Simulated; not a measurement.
HgS:

```
CELL_PARAMETERS angstrom
0.00000 2.79076 2.79076
2.79076 0.00000 2.79076
2.79076 2.79076 0.00000
ATOMIC_POSITIONS crystal
Hg 0.00000 0.00000 0.00000
S 0.50000 0.50000 0.50000
```

Measurements of this composition are mostly on another form, of space group No. 152.

Below is the output of the program for this cell. Logs are shortened: lines on timing, memory, paths and dates and some standing lists are left out, and cuts for length are marked.

```text
Warning: RAYON_NUM_THREADS=1 ignored (pool sized by the plan → 1); use --threads N
LAPW: plane waves up to 7.292 Å⁻¹, error target 1.0e-3 eV per atom; small_component_spin mean_spin; S in spheres of 1.216 Å, 14 of its electrons in bands, Dirac shells []; Hg in spheres of 1.574 Å, 34 of its electrons in bands, Dirac shells [] (how accurate: hamiltonian.pseudopotentials.lapw.basis_error, Limitations)
Engine: dft, aarch64-unknown-linux-gnu
Pseudopotentials: kind: all_electron
Pseudopotential: Hg, LAPW, valence charge 34, lapw/all_electron/scalar/gaussian/Hg, Koelling and Harmon's equation, gaussian nucleus
Pseudopotential: S, LAPW, valence charge 14, lapw/all_electron/scalar/gaussian/S, Koelling and Harmon's equation, gaussian nucleus
Functional definition: SPW92
  exchange = slater_x
  correlation = pw_c
Crystal: 2 atoms, lattice volume = 43.471 Å³
Basis set: ecut = 202.5954980015989 eV, 283 PW (Γ), exchange–correlation at level 2
Bands: 29, of which v1, the nominal top of the filled ones, is band 24 counted from 1 (23 counted from 0)
Symmetry: 48 space group operations
Space group: Fm-3m (ITA 225), of the structure as read, at distance tolerance 3.5e-5 Å
k-points: 29 of 512
Non-local potential: Hg, projectors of the file, none
Non-local potential: S, projectors of the file, none
Initial density: superposition of atomic densities (chi_scale 0.1, normalization cell, long waves kept (reshape's long-wave potential 0.00 eV rms))
Initial wavefunctions: plane waves of lowest kinetic energy (no species holds an atomic orbital)
Functional: x = slater, c = lda
iter 1 solved again at ethr=1.70e-3 eV; its pass at ethr=1.00e-1 eV (dr2=8.17e-1 eV) is discarded
SCF iter   1: F=—  HF=-544369.725570 eV  |F-HF|=—  |Δ(HF+E_count)|=         —  Δρ=3.07e-2  dr2=8.18e-1  ethr=1.70e-3  ⟨swp⟩=2.0  Hψ=5271  notcnv=0
preconditioner: auto → LDOS  [metal: Δε(μ)=0.072 eV  Ē_g=11.670 eV  σ=0.050 eV  W_gap=0.35  n_scr=14 (ndim 8)  ℏωp=23.9 eV  f_vac=0.076  D(μ)=1.11/eV (n_scr^D=8)  β→1.0]
iter 2 solved again at ethr=1.17e-4 eV; its pass at ethr=1.70e-3 eV (dr2=5.60e-2 eV) is discarded
SCF iter   2: F=—  HF=-544369.341192 eV  |F-HF|=—  |Δ(HF+E_count)|=   3.84e-1  Δρ=8.57e-3  dr2=5.60e-2  ethr=1.17e-4  ⟨swp⟩=2.0  Hψ=4333  notcnv=0
SCF iter   3: F=—  HF=-544369.306210 eV  |F-HF|=—  |Δ(HF+E_count)|=   3.50e-2  Δρ=1.63e-3  dr2=2.18e-3  ethr=1.17e-4  ⟨swp⟩=2.0  Hψ=2570  notcnv=0
SCF iter   4: F=—  HF=-544369.305319 eV  |F-HF|=—  |Δ(HF+E_count)|=   8.90e-4  Δρ=1.96e-4  dr2=2.43e-5  ethr=4.55e-6  ⟨swp⟩=2.0  Hψ=2443  notcnv=0  defer=1
SCF iter   5: F=—  HF=-544369.305239 eV  |F-HF|=—  |Δ(HF+E_count)|=   8.06e-5  Δρ=5.33e-5  dr2=6.59e-7  ethr=5.06e-8  ⟨swp⟩=3.0  Hψ=2523  notcnv=0
SCF iter   6: F=—  HF=-544369.305237 eV  |F-HF|=—  |Δ(HF+E_count)|=   1.99e-6  Δρ=1.98e-5  dr2=5.95e-8  ethr=1.37e-9  ⟨swp⟩=2.0  Hψ=2441  notcnv=0
SCF iter   7: F=-544369.305236 eV  HF=-544369.305236 eV  |F-HF|=5.94e-9  |Δ(HF+E_count)|=   2.37e-7  Δρ=5.34e-6  dr2=4.48e-9  ethr=1.24e-10  ⟨swp⟩=2.0  Hψ=2441  notcnv=0
SCF 1 converged in 7 iterations: F = -544369.305236 eV  dr2 = 4.48e-9
NSCF: frozen V_eff on 57 k-points
SCF converged after 7 iterations
Free energy (F): -544369.305236 eV
Harris-Foulkes:  -544369.305236 eV  (|F-HF|=5.94e-9)
Internal energy: -544369.296225 eV  (E = F + TS)
E sigma→0 (E₀):  -544369.300731 eV
Entropy (-TS):   -0.009012 eV (-4.506 meV/atom)
Fermi energy:    12.068023 eV
--- Per-component energies (eV) ---
  E_band       = -2728.024267
  E_kinetic    = 621087.272329
  E_xc         = -10505.538184
  E_electrostatic = -1154951.030370  (all electrons and nuclei)
  E_smearing   = -0.009012  (= −TS)
  E_closure    = 0.000000  (closes the sum)
  E_atoms      = -544363.586948  (free atoms, spherical and without spin; not in F)
  Σ components = -544369.305236   (vs F -544369.305236, Δ=0.00e0)
  Basis errors (estimates in eV, not in F): energy 3.3e-4 per atom: plane waves 3.2e-4 (1.8e-4 summed), levels above the bands 3.0e-90, relativity 8.5e-9, radial functions 1.2e-5, core shells 2.0e-7; eigenvalues (radial functions only) 7.6e-6; not estimated: angular momenta, meshes, grids; target (lapw.basis_error) 1.0e-3; muffin-tin radii S 1.216 Å, Hg 1.574 Å
--- Forces (eV/Å), atoms counted from 1 ---
  atom   1  Hg    -0.00000000     0.00000000     0.00000000
  atom   2  S      0.00000000    -0.00000000     0.00000000
  max |Σ_I F_I| component: 2.27e-30 eV/Å
--- Stress (GPa, compression-positive) ---
       -7.139765      -0.000000      -0.000000
       -0.000000      -7.139765      -0.000000
       -0.000000      -0.000000      -7.139765
  P = ⅓ Tr σ = -7.1398 GPa (-71.398 kbar)
--- Band table (eV; the first three rows and the last of 29) ---
  k-point 0: bands = ["-192.3210", "-138.0318", "-138.0318", "-138.0318", "-102.2102", "-80.2386", "-80.2362", "-80.2362", "-80.2362", "-80.2343", "-80.2343", "-80.2343", "-50.5318", "-50.5318", "-50.5318", "-1.0837", "5.8771", "5.8771", "5.8785", "5.8785", "5.8785", "10.8193", "10.8193", "10.8193", "10.9882", "21.5255", "21.5255", "21.5255", "22.5781"]
  k-point 1: bands = ["-192.3210", "-138.0318", "-138.0318", "-138.0318", "-102.2102", "-80.2386", "-80.2362", "-80.2362", "-80.2362", "-80.2343", "-80.2343", "-80.2343", "-50.5321", "-50.5319", "-50.5319", "-0.9491", "5.7813", "5.7813", "5.8383", "5.9245", "5.9245", "9.2707", "11.0076", "11.0076", "12.5988", "19.8298", "20.8157", "20.8157", "22.2977"]
  k-point 2: bands = ["-192.3210", "-138.0318", "-138.0318", "-138.0318", "-102.2102", "-80.2386", "-80.2362", "-80.2362", "-80.2362", "-80.2343", "-80.2343", "-80.2343", "-50.5327", "-50.5320", "-50.5320", "-0.5871", "5.5697", "5.5697", "5.6456", "6.0390", "6.0390", "7.9824", "11.4670", "11.4670", "14.0739", "17.9633", "19.2132", "19.2132", "22.3217"]
  k-point 28: bands = ["-192.3210", "-138.0318", "-138.0318", "-138.0318", "-102.2102", "-80.2386", "-80.2362", "-80.2362", "-80.2362", "-80.2343", "-80.2343", "-80.2343", "-50.5330", "-50.5330", "-50.5325", "0.0149", "5.4981", "5.8114", "5.8114", "6.3170", "6.7004", "8.3649", "8.7993", "8.7993", "14.1309", "18.1871", "19.2582", "19.2582", "24.2844"]
```

Question: What input gives this log?

Answer: Band structure with LDA, no spin polarisation. The files as run (others can give the same):

input.yaml
```yaml
crystal:
  lattice:
    - [0.0, 2.790765, 2.790765]
    - [2.790765, 0.0, 2.790765]
    - [2.790765, 2.790765, 0.0]
  atoms:
    - { symbol: Hg, position: [0.0, 0.0, 0.0] }
    - { symbol: S, position: [0.5, 0.5, 0.5] }
kpoints:
  mp_grid: { grid: [8, 8, 8] }
  band_path:
    path:
      - [0.0, 0.0, 0.0]
      - [0.5, 0.0, 0.5]
      - [0.5, 0.25, 0.75]
      - [0.375, 0.375, 0.75]
      - [0.0, 0.0, 0.0]
      - [0.5, 0.5, 0.5]
      - [0.625, 0.25, 0.625]
      - [0.5, 0.25, 0.75]
    npoints: 8
scf:
  occupations: { method: fermi_dirac, width: 0.05 }
hamiltonian:
  xc: lda
  pseudopotentials: { kind: all_electron, lapw: { basis_error: 0.001 } }
output:
  forces: true
  stress: true
  eigenvalues: true
```

Potentials or basis: all-electron LAPW, scalar-relativistic.
Command:
```sh
$ dft run input.yaml --threads 1 --pin off --max-ram 3072MiB --backend cpu --events-out ev --progress --plain --runs-dir out
```

Caveat: spin-orbit coupling is left out, which moves the levels of the heavy elements.

The LDA band structure behind this (2 atoms in its input) took 7.9 s of wall time on one thread of Arm Neoverse V2, with a peak memory of 0.28 GiB. The host was shared, so the time is rough. The program was a development build.
